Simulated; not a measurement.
**Bands of Cu2Se**

```xyz
3
Lattice="0.0000 2.9200 2.9200 2.9200 0.0000 2.9200 2.9200 2.9200 0.0000" Properties=species:S:1:pos:R:3 pbc="T T T"
Cu    4.3800    4.3800    4.3800
Cu    2.9200    2.9200    2.9200
Se    0.0000    0.0000    0.0000
```

Atoms are numbered in the order listed.

The geometry is COD entry 9008064, unchecked; take it as a test cell. It is an old determination, and later ones may differ.

Level of theory: DFT, LDA, all-electron LAPW, scalar-relativistic.

Numerical set-up: a Γ-centred 12×12×12 k mesh, Fermi–Dirac smearing of 0.05 eV, basis error target 0.5 meV/atom, no spin polarisation.

Points in fractions of the reciprocal vectors of this cell: Γ (0, 0, 0), X (-0.5, -0.5, 0), U (-0.375, -0.375, 0.25), K (-0.375, 0, 0.375), L (0, 0, 0.5), W (-0.5, -0.25, 0.25). The path runs Γ–X–U–K–Γ–L–W–X. Energies are in eV from the Fermi level; (×n) counts levels within 4 meV of each other, which need not be degenerate by symmetry.

(1) List the levels at L between -14 and 7.5 eV.

(2) List the levels at K between -14 and 7.5 eV.

(3) List the levels at U between -14 and 7.5 eV.

(4) What is the band gap?

## Answers

(1) -13.52, -6.80, -4.43 (×2), -3.19, -3.09 (×2), -2.34 (×2), -1.74 (×2), -1.65, -0.19 (×2), 0.75, 3.91 (×2), 4.51.

(2) -13.33, -5.94, -5.19, -4.20, -3.52, -3.05, -2.94, -2.88, -2.65, -1.89, -1.72, -1.66, -1.61, -1.35, 1.03, 4.29, 6.46, 6.70, 7.15.

(3) -13.33, -5.94, -5.19, -4.20, -3.52, -3.05, -2.94, -2.88, -2.65, -1.89, -1.72, -1.66, -1.61, -1.35, 1.03, 4.29, 6.46, 6.70, 7.15.

(4) None at this level of theory (metallic, semimetallic, or a small gap that the functional closes).

Run time: the run behind this (3 atoms in its input) needed 2.2 min of wall time on one thread of Arm Neoverse V2, with a peak memory of 0.53 GiB. The command was `dft run input.yaml --threads 1 --pin off --max-ram 4096MiB --backend cpu --events-out ev --progress --plain --runs-dir out`. The host was shared, and the program was a development build.
